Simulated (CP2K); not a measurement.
Input of a CP2K 2026.2 run:

File nbb2_scf.inp:

```
&GLOBAL
  PROJECT nbb2_scf
  RUN_TYPE ENERGY_FORCE
  PRINT_LEVEL LOW
&END GLOBAL
&FORCE_EVAL
  METHOD QS
  STRESS_TENSOR ANALYTICAL
  &DFT
    BASIS_SET_FILE_NAME BASIS_MOLOPT_UZH
    POTENTIAL_FILE_NAME POTENTIAL_UZH
    &MGRID
      CUTOFF 450
      REL_CUTOFF 60
      NGRIDS 5
    &END MGRID
    &QS
      METHOD GPW
      EPS_DEFAULT 1.0E-10
    &END QS
    &KPOINTS
      SCHEME MONKHORST-PACK 10 10 8
      GAMMA_CENTERED T
      SYMMETRY T
      SYMMETRY_BACKEND SPGLIB
    &END KPOINTS
    &SCF
      SCF_GUESS ATOMIC
      EPS_SCF 1.0E-6
      MAX_SCF 100
      ADDED_MOS 15
      CHOLESKY OFF
      EPS_EIGVAL 1.0E-7
      &DIAGONALIZATION ON
        ALGORITHM STANDARD
      &END DIAGONALIZATION
      &MIXING ON
        METHOD BROYDEN_MIXING
        ALPHA 0.4
        BETA 1.5
        NBUFFER 8
      &END MIXING
      &SMEAR ON
        METHOD FERMI_DIRAC
        ELECTRONIC_TEMPERATURE [K] 580.226
      &END SMEAR
    &END SCF
    &XC
      &XC_FUNCTIONAL
        &GGA_X_PBE
        &END GGA_X_PBE
        &GGA_C_PBE
        &END GGA_C_PBE
      &END XC_FUNCTIONAL
    &END XC
    &PRINT
      &KPOINTS ON
      &END KPOINTS
      &MULLIKEN ON
      &END MULLIKEN
      &MO ON
        ENERGIES T
        OCCUPATION_NUMBERS T
        &EACH
          QS_SCF 0
        &END EACH
        ADD_LAST NUMERIC
      &END MO
      &LOWDIN ON
      &END LOWDIN
      &HIRSHFELD ON
        SHAPE_FUNCTION DENSITY
      &END HIRSHFELD
      &E_DENSITY_CUBE ON
        STRIDE 1
      &END E_DENSITY_CUBE
      &V_HARTREE_CUBE ON
        STRIDE 1
      &END V_HARTREE_CUBE
      &ELF_CUBE ON
        STRIDE 1
      &END ELF_CUBE
    &END PRINT
  &END DFT
  &SUBSYS
    &CELL
      A 3.0860000000 0.0000000000 0.0000000000
      B -1.5430000000 2.6725543961 0.0000000000
      C 0.0000000000 0.0000000000 3.3060000000
      PERIODIC XYZ
    &END CELL
    &COORD
      Nb  0.0031554350 -0.0155836647 0.0344981100
      B   1.5285328320 0.8821888257 1.6358451660
      B   0.0389854380 1.7519288931 1.7126898300
    &END COORD
    &KIND Nb
      BASIS_SET TZVP-MOLOPT-PBE-GTH-q13
      POTENTIAL GTH-PBE-q13
    &END KIND
    &KIND B
      BASIS_SET TZVP-MOLOPT-PBE-GTH-q3
      POTENTIAL GTH-PBE-q3
    &END KIND
    &PRINT
      &ATOMIC_COORDINATES ON
      &END ATOMIC_COORDINATES
      &CELL ON
      &END CELL
      &SYMMETRY ON
      &END SYMMETRY
    &END PRINT
  &END SUBSYS
  &PRINT
    &FORCES ON
    &END FORCES
    &STRESS_TENSOR ON
    &END STRESS_TENSOR
  &END PRINT
&END FORCE_EVAL
```

Potentials or basis: POTENTIAL_UZH Nb GTH-PBE-q13, B GTH-PBE-q3; TZVP-MOLOPT-PBE-GTH basis.

The run is started by

```bash
$ OMP_NUM_THREADS=1 cp2k.psmp -i nbb2_scf.inp -o nbb2_scf.out
```

Problem. Estimate the Hirshfeld charges.

Solution. Nb +0.40; B -0.20 e.

Problem. Predict the largest force.

Solution. 0.935 eV/Å.

Problem. Predict the Mulliken charges.

Solution. Nb +0.89; B -0.45 e.

Stress tensor (GPa, compression positive):
```
 8.41 -0.03  0.10
-0.03  8.25 -0.03
 0.10 -0.03  8.72
```

Caveat: the basis of atomic orbitals isn't converged, which shifts pressures, moduli and gaps.

Timing: the PBE single point behind this (3 atoms in its input) took 2.8 min of wall time on one thread of Arm Neoverse V2. The host was shared with other jobs, which can slow a run.
